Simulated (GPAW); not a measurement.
# Sn (Fd-3m) in GPAW: a series of runs, part 2 of 2

GPAW 26.7.0. Earlier steps stand in the parts before.

### 3 Band structure, r2SCAN, spin-orbit coupling, no magnetisation

Contents of run.py:

```python
import numpy as np
from ase import Atoms
from ase.dft.bandgap import bandgap
from ase.io import write
from ase.units import GPa
from gpaw import GPAW, PW
from gpaw.spinorbit import soc_eigenstates

atoms = Atoms(['Sn', 'Sn'],
              cell=[[0.0, 3.2333428, 3.2333428],
                    [3.2333428, 0.0, 3.2333428],
                    [3.2333428, 3.2333428, 0.0]],
              scaled_positions=[[0.75, 0.75, 0.75],
                                [0.5, 0.5, 0.5]],
              pbc=True)

calc = GPAW(mode=PW(600),
            xc='MGGA_X_R2SCAN+MGGA_C_R2SCAN',
            kpts={'size': (6, 6, 6), 'gamma': True},
            occupations={'name': 'fermi-dirac', 'width': 0.05},
            nbands=24,
            convergence={'density': 1e-05, 'energy': 1e-05},
            maxiter=150,
            txt='gpaw.txt')
atoms.calc = calc
energy = atoms.get_potential_energy()
forces = atoms.get_forces()
stress = atoms.get_stress()
calc.write('gs.gpw')
write('result.traj', atoms)
print(f'Energy: {energy:.6f} eV')
print('Forces (eV/A):')
print(forces.round(4))
print('Stress (GPa):', (stress / GPa).round(3))
print('Fermi level:', round(calc.get_fermi_level(), 4), 'eV')
print(f'Gap: {bandgap(calc)[0]:.4f} eV, direct: {bandgap(calc, direct=True)[0]:.4f} eV')

path = atoms.cell.bandpath('GXWKGLUWLK,UX', npoints=100, eps=1e-4)
bs_calc = calc.fixed_density(kpts=path, symmetry='off', nbands=38,
                             convergence={'bands': 'CBM+6.0', 'eigenstates': 1e-6}, txt='bands.txt')
bs = bs_calc.band_structure()
bs.write('bs.json')
print(f'Gap on the path: {bandgap(bs_calc)[0]:.4f} eV')

soc = soc_eigenstates(bs_calc, theta=90, phi=45, ignore_xc_potential=True)
np.savetxt('soc_bands.dat', soc.eigenvalues(), fmt='%.4f')
mesh = soc_eigenstates('gs.gpw', theta=90, phi=45, ignore_xc_potential=True)
np.savetxt('soc_mesh.dat', mesh.eigenvalues(), fmt='%.4f')
print('Fermi level with spin-orbit coupling:', round(mesh.fermi_level, 4), 'eV')
```

Potentials or basis: GPAW PAW data sets (gpaw-data 1.2.1), pw.

The run is started by

```bash
OMP_NUM_THREADS=1 python run.py
```

gpaw.txt:

```text
__  _  _
 | _ |_)|_||  |
 |__||  | ||/\| - 26.7.0

Input parameters:
  mode=PW(ecut=600.0),
  convergence={'density': 1e-05, 'energy': 1e-05},
  kpts=MonkhorstPack(size=(6, 6, 6), gamma=True),
  maxiter=150,
  nbands=24,
  occupations=Occupations(name='fermi-dirac', width=0.05),
  xc=XC(name='MGGA_X_R2SCAN+MGGA_C_R2SCAN')

Diagonalizing LCAO Hamiltonian
Converting LCAO to pw mode

            Sn

       Sn

Atoms  # Å, Bohr magnetons
|   | symbol |        x |        y |        z |    initial magnetic moments |
|---|--------|----------|----------|----------|-----------------------------|
| 0 |     Sn | 4.850014 | 4.850014 | 4.850014 | ( 0.0000,  0.0000,  0.0000) |
| 1 |     Sn | 3.233343 | 3.233343 | 3.233343 | ( 0.0000,  0.0000,  0.0000) |

Unit cell  # Å
| periodic |        x |        y |        z |  lengths |    angles |
|----------|----------|----------|----------|----------|-----------|
|      yes | 0.000000 | 3.233343 | 3.233343 | 4.572637 | 60.000000 |
|      yes | 3.233343 | 0.000000 | 3.233343 | 4.572637 | 60.000000 |
|      yes | 3.233343 | 3.233343 | 0.000000 | 4.572637 | 60.000000 |

Number of symmetries: 24
Symmetry operations  # r_c * U_cc + t_c -> r_c
|    | kind |            matrix            |
|----|------|------------------------------|
|  0 |  E   |  1, 0, 0,  0, 1, 0,  0, 0, 1 |
|  1 |  σ   |  1, 0, 0,  0, 0, 1,  0, 1, 0 |
|  2 |  σ   |  1, 0,-1,  0, 1,-1,  0, 0,-1 |
|  3 |  C3  |  1, 0,-1,  0, 0,-1,  0, 1,-1 |
|  4 |  C3  |  1,-1, 0,  0,-1, 1,  0,-1, 0 |
|  5 |  σ   |  1,-1, 0,  0,-1, 0,  0,-1, 1 |
|  6 |  σ   |  0, 1, 0,  1, 0, 0,  0, 0, 1 |
|  7 |  C3  |  0, 1, 0,  0, 0, 1,  1, 0, 0 |
|  8 |  C2  |  0, 1,-1,  1, 0,-1,  0, 0,-1 |
|  9 |  S4  |  0, 1,-1,  0, 0,-1,  1, 0,-1 |
| 10 |  C3  |  0, 0, 1,  1, 0, 0,  0, 1, 0 |
| 11 |  σ   |  0, 0, 1,  0, 1, 0,  1, 0, 0 |
| 12 |  S4  |  0, 0,-1,  1, 0,-1,  0, 1,-1 |
| 13 |  C3  |  0, 0,-1,  0, 1,-1,  1, 0,-1 |
| 14 |  S4  |  0,-1, 1,  1,-1, 0,  0,-1, 0 |
| 15 |  C2  |  0,-1, 1,  0,-1, 0,  1,-1, 0 |
| 16 |  C3  |  0,-1, 0,  1,-1, 0,  0,-1, 1 |
| 17 |  S4  |  0,-1, 0,  0,-1, 1,  1,-1, 0 |
| 18 |  S4  | -1, 1, 0, -1, 0, 1, -1, 0, 0 |
| 19 |  C3  | -1, 1, 0, -1, 0, 0, -1, 0, 1 |
| 20 |  C3  | -1, 0, 1, -1, 1, 0, -1, 0, 0 |
| 21 |  S4  | -1, 0, 1, -1, 0, 0, -1, 1, 0 |
| 22 |  σ   | -1, 0, 0, -1, 1, 0, -1, 0, 1 |
| 23 |  C2  | -1, 0, 0, -1, 0, 1, -1, 1, 0 |

BZ-sampling:
  Number of BZ points: 216
  Number of IBZ points: 16

  Monkhorst-Pack size: [6, 6, 6]
  Monkhorst-Pack shift: [0.08333333333333333, 0.08333333333333333, 0.08333333333333333]

K-points  # in reciprocal-cell coordinates
|     |                                coordinates |     weight |
|-----|--------------------------------------------|------------|
|   0 | (  0.00000000,   0.00000000,   0.00000000) | 0.00462963 |
|   1 | (  0.16666667,   0.16666667,   0.00000000) | 0.02777778 |
|   2 | (  0.16666667,   0.16666667,   0.16666667) | 0.03703704 |
|   3 | (  0.33333333,   0.16666667,   0.16666667) | 0.05555556 |
|   4 | (  0.33333333,   0.33333333,  -0.33333333) | 0.05555556 |
|   5 | (  0.33333333,   0.33333333,   0.00000000) | 0.02777778 |
|   6 | (  0.33333333,   0.33333333,   0.16666667) | 0.11111111 |
|   7 | (  0.33333333,   0.33333333,   0.33333333) | 0.03703704 |
|   8 | (  0.50000000,   0.33333333,  -0.33333333) | 0.11111111 |
|   9 | (  0.50000000,   0.33333333,  -0.16666667) | 0.05555556 |
| ... |                                            |            |
|  15 | (  0.50000000,   0.50000000,   0.50000000) | 0.01851852 |

Plane wave coefficients: 2285
Cutoff: 600.0 eV

Spin-components: 1 (collinear spins)
Bands:           24
Projectors:      12
Spin-degeneracy: 2
Datatype:        complex128

Parallelization:
  kpt:    1
  domain: 1
  band:   1

Density:
  Valence electrons: 28.0
  Components: 1
  Grid points: [27 27 27]
  Charge: 0.0  # |e|

Potential:
  Grid points: [27 27 27]

species:
  Sn:
    name:    Tin
    Z:       50.0
    valence: 14
    core:    36
    charge:  0.0  # [|e|]
    compensation charges:
      type: gauss
      rc: 0.38  # [Å]
      lmax: 2
    cutoffs:
      filter: 2.23  # [Å]
      core: 2.35  # [Å]
    projectors
    | kind |    occ | energy [eV] | rcut [Å] |
    |------|--------|-------------|----------|
    |   5s |  2.000 |     -10.538 |    1.201 |
    |   5p |  2.000 |      -3.696 |    1.270 |
    |   4d | 10.000 |     -25.845 |    1.185 |
    |    s |        |      16.674 |    1.201 |
    |    p |        |      23.515 |    1.270 |
    |    d |        |       1.367 |    1.185 |

    Using partial waves for Sn as LCAO basis

Reference energy: -336021.386614  # eV

eigensolver:
  PPCG
  Converge bands: occupied
  niter=2

density mixing:
  MSR1-Mixer
  Pratt-step length: 0.05
  Maximum mixing coefficient: 0.75
  Old densities: 10
  SVD Regularization: 0.005
  Good broyden scale: 1.0
  Trust region scale: 1.0
  Backstep threshold: 4.0
  History deletion threshold: 6.0
  Fourier metric: weight=20.0, sigma=0.015

occupation numbers:
  Fermi-Dirac:
    width: 0.0500  # eV

poisson solver:
  ecut: 4800.0  # eV

xc functional:
  name: MGGA_X_R2SCAN+MGGA_C_R2SCAN with 2 nearest neighbor stencil

convergence criteria:
- Maximum integral of absolute [dens]ity change: 1e-05 electrons / valence electron
- Maximum [total energy] change in last 3 cyles: 1e-05 eV / valence electron
- Maximum integral of absolute [eigenst]ate change: 4e-08 eV^2 / valence electron
maximum number of iterations: 150

SCF iterations
|iter     | |      energy | eigst |  dens |
|---------|-|-------------|-------|-------|
|iter:   1| |  -40.055222 | +0.03 |       |
|iter:   2| |  -37.389723 | -1.09 | -1.46 |
|iter:   3| |  -37.460516 | -1.71 | -1.45 |
|iter:   4| |  -37.443311 | -3.04 | -1.83 |
|iter:   5| |  -37.464558 | -3.32 | -1.84 |
|iter:   6| |  -37.465431 | -3.87 | -2.27 |
|iter:   7| |  -37.465520 | -4.99 | -3.12 |
|iter:   8| |  -37.465524c| -6.53 | -3.93 |
|iter:   9| |  -37.465524c| -7.77c| -4.55 |
|iter:  10| |  -37.465524c| -8.15c| -5.48c|

Converged in 10 steps
Energy contributions relative to reference atoms: (reference = -336021.386614)

Energy contributions:
  Kinetic:          19.420299
  Coulomb:         -17.546102
  Zero:             -0.150749
  External:          0.000000
  Xc:              -39.188318
  Entropy:          -0.001305
  Spinorbit:         0.000000
  ----------------------------
  Free energy:     -37.466176
  Extrapolated:    -37.465524

dipole moment: (4.514386, 4.514386, 4.514386)  # |e|*Ang

Fermi level: 5.028
Eigenvalues  # (at kpt = [0.000, 0.000, 0.000])
| band index |      eig [eV] | occ [0-2] |
|------------|---------------|-----------|
|          0 |       -17.431 |     2.000 |
|        ... |               |           |
|          7 |       -17.029 |     2.000 |
|          8 |       -17.007 |     2.000 |
|          9 |       -17.007 |     2.000 |
|         10 |        -6.186 |     2.000 |
|         11 |         4.754 |     1.992 |
|         12 |         5.006 |     1.218 |
[... 9 lines left out ...]
|         22 |        13.837 |     0.000 |
|         23 |        13.837 |     0.000 |

No gap
No difference between direct/indirect transitions

Forces  # eV/Ang
|        x |        y |        z |
|----------|----------|----------|
|  0.00000 |  0.00000 |  0.00000 |  # Sn   0
| -0.00000 | -0.00000 | -0.00000 |  # Sn   1

Stress tensor  # eV/Ang^3
|         x |         y |         z |
|-----------|-----------|-----------|
| -0.013076 |  0.000000 |  0.000000 |
|  0.000000 | -0.013076 |  0.000000 |
|  0.000000 |  0.000000 | -0.013076 |

# Writing to gs.gpw (mode='')
```

stdout:

```text
Energy: -37.465524 eV
Forces (eV/A):
[[ 0.  0.  0.]
 [-0. -0. -0.]]
Stress (GPa): [-2.095 -2.095 -2.095  0.     0.     0.   ]
Fermi level: 5.0279 eV
Gap: 0.0000 eV, direct: 0.0000 eV
Gap on the path: 0.0000 eV
Fermi level with spin-orbit coupling: 5.1109 eV
```

bands.txt:

```text
Diagonalizing LCAO Hamiltonian
Converting LCAO to pw mode
convergence criteria:
- Maximum integral of absolute [eigenst]ate change: 1e-06 eV^2 / valence electron
maximum number of iterations: 150

SCF iterations
|iter     | |      energy | eigst |  dens |
|---------|-|-------------|-------|-------|
[... 106 lines left out ...]
         [0.3875    , 0.3875    , 0.725     ],
         [0.375     , 0.375     , 0.75      ],
         [0.625     , 0.25      , 0.625     ],
         [0.60416667, 0.20833333, 0.60416667],
         [0.58333333, 0.16666667, 0.58333333],
         [0.5625    , 0.125     , 0.5625    ],
         [0.54166667, 0.08333333, 0.54166667],
         [0.52083333, 0.04166667, 0.52083333],
         [0.5       , 0.        , 0.5       ]])),
  maxiter=150,
  nbands=38,
  occupations=Occupations(name='fermi-dirac', width=0.05),
  symmetry=Symmetry(point_group=False, time_reversal=False),
  xc=XC(name='MGGA_X_R2SCAN+MGGA_C_R2SCAN')
```

What came out:

```yaml
Free_energy: -37.4662 eV
Pressure: 2.1 GPa
Band_gap_along_the_path: none (metal or under the smearing width)
```

Levels at the corners of the path, in eV from the Fermi level:
| point | band 25 | band 26 | band 27 | band 28 | band 29 | band 30 | band 31 | band 32 |
| --- | --- | --- | --- | --- | --- | --- | --- | --- |
| Γ | -0.36 | -0.36 | 0.13 | 0.13 | 0.13 | 0.13 | 1.77 | 1.77 |
| X | -2.84 | -2.84 | -2.84 | -2.84 | 0.81 | 0.81 | 0.81 | 0.81 |
| W | -3.52 | -3.52 | -3.33 | -3.33 | 3.40 | 3.40 | 3.74 | 3.74 |
| K | -3.78 | -3.78 | -2.45 | -2.45 | 1.10 | 1.10 | 3.47 | 3.47 |
| Γ | -0.36 | -0.36 | 0.13 | 0.13 | 0.13 | 0.13 | 1.77 | 1.77 |
| L | -1.64 | -1.64 | -1.18 | -1.18 | 0.07 | 0.07 | 3.15 | 3.15 |
| U | -3.78 | -3.78 | -2.45 | -2.45 | 1.10 | 1.10 | 3.47 | 3.47 |
| W | -3.52 | -3.52 | -3.33 | -3.33 | 3.40 | 3.40 | 3.74 | 3.74 |
| L | -1.64 | -1.64 | -1.18 | -1.18 | 0.07 | 0.07 | 3.15 | 3.15 |
| K | -3.78 | -3.78 | -2.45 | -2.45 | 1.10 | 1.10 | 3.47 | 3.47 |
| U | -3.78 | -3.78 | -2.45 | -2.45 | 1.10 | 1.10 | 3.47 | 3.47 |
| X | -2.84 | -2.84 | -2.84 | -2.84 | 0.81 | 0.81 | 0.81 | 0.81 |

Caveat: spin-orbit coupling was added after a scalar SCF, so levels and gaps hold it while energy, forces, pressure and moments don't; this program's spin-orbit splittings come out too wide for heavy elements; the PAW data sets were made with another functional, which shifts forces and pressure a little.

### 4 Equation of state, WC

Contents of run.py:

```python
from ase.eos import EquationOfState
from ase.io import Trajectory, read
from ase.units import GPa
from gpaw import GPAW, PW, setup_paths

setup_paths.insert(0, '.')

atoms = read('Sn.xyz')

traj = Trajectory('eos.traj', 'w')
volumes, energies = [], []
for x in [0.94, 0.96, 0.98, 1.0, 1.02, 1.04, 1.06]:
    a = atoms.copy()
    a.set_cell(atoms.cell * x**(1 / 3), scale_atoms=True)
    calc = GPAW(mode=PW(600),
                xc='WC',
                kpts={'size': (6, 6, 6), 'gamma': True},
                occupations={'name': 'fermi-dirac', 'width': 0.05},
                nbands=24,
                convergence={'density': 1e-05, 'energy': 1e-05},
                maxiter=150,
                txt=f'eos-{x:.2f}.txt')
    a.calc = calc
    energies.append(a.get_potential_energy(force_consistent=True))
    volumes.append(a.get_volume())
    p = -a.get_stress()[:3].mean() / GPa
    calc.write(f'eos-{x:.2f}.gpw')
    traj.write(a)
    print(f'{x:.2f} {volumes[-1]:10.4f} A^3 {energies[-1]:14.6f} eV {p:9.3f} GPa', flush=True)

v0, e0, B = EquationOfState(volumes, energies, eos='birchmurnaghan').fit()
print(f'V0 = {v0:.4f} A^3, E0 = {e0:.6f} eV, B0 = {B / GPa:.2f} GPa')
```

Contents of Sn.xyz:

```xyz
2
Lattice="0.0000000000 3.2333428000 3.2333428000 3.2333428000 0.0000000000 3.2333428000 3.2333428000 3.2333428000 0.0000000000" Properties=species:S:1:pos:R:3 pbc="T T T"
Sn     4.8500142000      4.8500142000      4.8500142000
Sn     3.2333428000      3.2333428000      3.2333428000
```

Potentials or basis: PAW data sets generated in the run's folder for this functional, pw.

The run is started by

```bash
gpaw-setup -f WC Sn
OMP_NUM_THREADS=1 python run.py
```

Results (log left out):

```
Equilibrium volume                      : 34.82 Å³/atom
Bulk modulus                            : 42 GPa
Pressure derivative of the bulk modulus : 4.8
```

Energy against volume, from the lowest point:
```csv
volume (Å³/atom),energy (meV/atom)
31.775,41.69
32.451,24.07
33.127,11.60
33.803,3.76
34.479,0.04
35.155,0.00
35.831,3.23
```

### 5 Equation of state, AM05

run.py, as its differences from that of step 4:

```diff
@@ -1,3 +1,4 @@
 from ase.eos import EquationOfState
-from ase.io import Trajectory, read
+from ase.io import Trajectory
+from ase.spacegroup import crystal
 from ase.units import GPa
@@ -7,3 +8,8 @@
 
-atoms = read('Sn.xyz')
+# Sn 8a
+atoms = crystal(['Sn'],
+                basis=[[0.25, 0.25, 0.25]],
+                spacegroup=227, setting=1,  # Fd-3m
+                cellpar=[6.4666856, 6.4666856, 6.4666856, 90.0, 90.0, 90.0],
+                primitive_cell=True)
 
@@ -15,3 +21,3 @@
     calc = GPAW(mode=PW(600),
-                xc='WC',
+                xc='AM05',
                 kpts={'size': (6, 6, 6), 'gamma': True},
```

The run is started by

```bash
gpaw-setup -f AM05 Sn
OMP_NUM_THREADS=1 python run.py
```

It converged, with:

| Property | Result |
| --- | --- |
| Equilibrium volume | 35.11 Å³/atom |
| Bulk modulus | 40 GPa |
| Pressure derivative of the bulk modulus | 4.8 |

Energy against volume, from the lowest point:
| volume (Å³/atom) | energy (meV/atom) |
| --- | --- |
| 31.775 | 48.32 |
| 32.451 | 29.51 |
| 33.127 | 15.79 |
| 33.803 | 6.61 |
| 34.479 | 1.49 |
| 35.155 | 0.00 |
| 35.831 | 1.76 |

Zero-point motion and thermal expansion aren't in these numbers.

### 6 Band structure, revTPSS, spin-orbit coupling, no magnetisation

Contents of run.py:

```python
import numpy as np
from ase.dft.bandgap import bandgap
from ase.io import read, write
from ase.units import GPa
from gpaw import GPAW, PW
from gpaw.spinorbit import soc_eigenstates

atoms = read('POSCAR')

calc = GPAW(mode=PW(600),
            xc='MGGA_X_REVTPSS+MGGA_C_REVTPSS',
            kpts={'size': (6, 6, 6), 'gamma': True},
            occupations={'name': 'fermi-dirac', 'width': 0.05},
            nbands=24,
            convergence={'density': 1e-05, 'energy': 1e-05},
            eigensolver='davidson',
            maxiter=150,
            txt='gpaw.txt')
atoms.calc = calc
energy = atoms.get_potential_energy()
forces = atoms.get_forces()
stress = atoms.get_stress()
calc.write('gs.gpw')
write('result.traj', atoms)
print(f'Energy: {energy:.6f} eV')
print('Forces (eV/A):')
print(forces.round(4))
print('Stress (GPa):', (stress / GPa).round(3))
print('Fermi level:', round(calc.get_fermi_level(), 4), 'eV')
print(f'Gap: {bandgap(calc)[0]:.4f} eV, direct: {bandgap(calc, direct=True)[0]:.4f} eV')

path = atoms.cell.bandpath('GXWKGLUWLK,UX', npoints=60, eps=1e-4)
bs_calc = calc.fixed_density(kpts=path, symmetry='off', nbands=38,
                             convergence={'bands': 'CBM+6.0', 'eigenstates': 1e-6}, txt='bands.txt')
bs = bs_calc.band_structure()
bs.write('bs.json')
print(f'Gap on the path: {bandgap(bs_calc)[0]:.4f} eV')

soc = soc_eigenstates(bs_calc, theta=54.7, phi=45, ignore_xc_potential=True)
np.savetxt('soc_bands.dat', soc.eigenvalues(), fmt='%.4f')
mesh = soc_eigenstates('gs.gpw', theta=54.7, phi=45, ignore_xc_potential=True)
np.savetxt('soc_mesh.dat', mesh.eigenvalues(), fmt='%.4f')
print('Fermi level with spin-orbit coupling:', round(mesh.fermi_level, 4), 'eV')
```

Contents of POSCAR:

```
Sn
1.0
    0.0000000000      3.2333428000      3.2333428000
    3.2333428000      0.0000000000      3.2333428000
    3.2333428000      3.2333428000      0.0000000000
Sn
2
Direct
    0.7500000000      0.7500000000      0.7500000000
    0.5000000000      0.5000000000      0.5000000000
```

Potentials or basis: GPAW PAW data sets (gpaw-data 1.2.1), pw.

The run is started by

```bash
OMP_NUM_THREADS=1 python run.py
```

The run converged. Its results:

- Free energy: 34.9003 eV
- Pressure: 1.8 GPa
- Band gap along the path: none (metal or under the smearing width)

Levels at the corners of the path, in eV from the Fermi level:
| point | band 26 | band 27 | band 28 | band 29 | band 30 | band 31 |
| --- | --- | --- | --- | --- | --- | --- |
| Γ | -0.39 | 0.31 | 0.31 | 0.31 | 0.31 | 1.79 |
| X | -2.60 | -2.60 | -2.60 | 0.75 | 0.75 | 0.75 |
| W | -3.30 | -3.11 | -3.11 | 3.31 | 3.31 | 3.65 |
| K | -3.56 | -2.22 | -2.22 | 1.05 | 1.05 | 3.37 |
| Γ | -0.39 | 0.31 | 0.31 | 0.31 | 0.31 | 1.79 |
| L | -1.42 | -0.96 | -0.96 | 0.04 | 0.04 | 3.10 |
| U | -3.56 | -2.22 | -2.22 | 1.05 | 1.05 | 3.37 |
| W | -3.30 | -3.11 | -3.11 | 3.31 | 3.31 | 3.65 |
| L | -1.42 | -0.96 | -0.96 | 0.04 | 0.04 | 3.10 |
| K | -3.56 | -2.22 | -2.22 | 1.05 | 1.05 | 3.37 |
| U | -3.56 | -2.22 | -2.22 | 1.05 | 1.05 | 3.37 |
| X | -2.60 | -2.60 | -2.60 | 0.75 | 0.75 | 0.75 |

Caveat: spin-orbit coupling was added after a scalar SCF, so levels and gaps hold it while energy, forces, pressure and moments don't; this program's spin-orbit splittings come out too wide for heavy elements; the PAW data sets were made with another functional, which shifts forces and pressure a little.

### 7 Overview

| task | level | potentials or basis | spin | eigensolver | band path | band points | spin axis theta (degrees) | spin axis phi (degrees) | pressure (GPa) | V0 of scaled cells (Å³/atom) | B0 (GPa) |
| --- | --- | --- | --- | --- | --- | --- | --- | --- | --- | --- | --- |
| equation of state | BLYP+D4 | PAW data sets generated in the run's folder for this functional, pw | off | davidson | - | - | - | - | - | - | - |
| band structure | r2SCAN | GPAW PAW data sets (gpaw-data 1.2.1), pw | SOC, no magnetisation | - | GXWKGLUWLK,UX | 100 | 90 | 45 | 2.1 | - | - |
| equation of state | WC | PAW data sets generated in the run's folder for this functional, pw | off | - | - | - | - | - | - | 34.82 | 42 |
| equation of state | AM05 | PAW data sets generated in the run's folder for this functional, pw | off | - | - | - | - | - | - | 35.11 | 40 |
| band structure | revTPSS | GPAW PAW data sets (gpaw-data 1.2.1), pw | SOC, no magnetisation | davidson | GXWKGLUWLK,UX | 60 | 54.7 | 45 | 1.8 | - | - |

Alike in all rows: cell as given; k mesh 6 × 6 × 6; cutoff (eV) 600; smearing fermi-dirac 0.05 eV.

Caveats: spin-orbit coupling was added after a scalar SCF, so levels and gaps hold it while energy, forces, pressure and moments don't (some runs); this program's spin-orbit splittings come out too wide for heavy elements (some runs); the PAW data sets were made with another functional, which shifts forces and pressure a little (some runs); the minimum lies near or beyond the end of the volumes run (some runs).

Absolute energies hang on the potentials; compare differences alone.
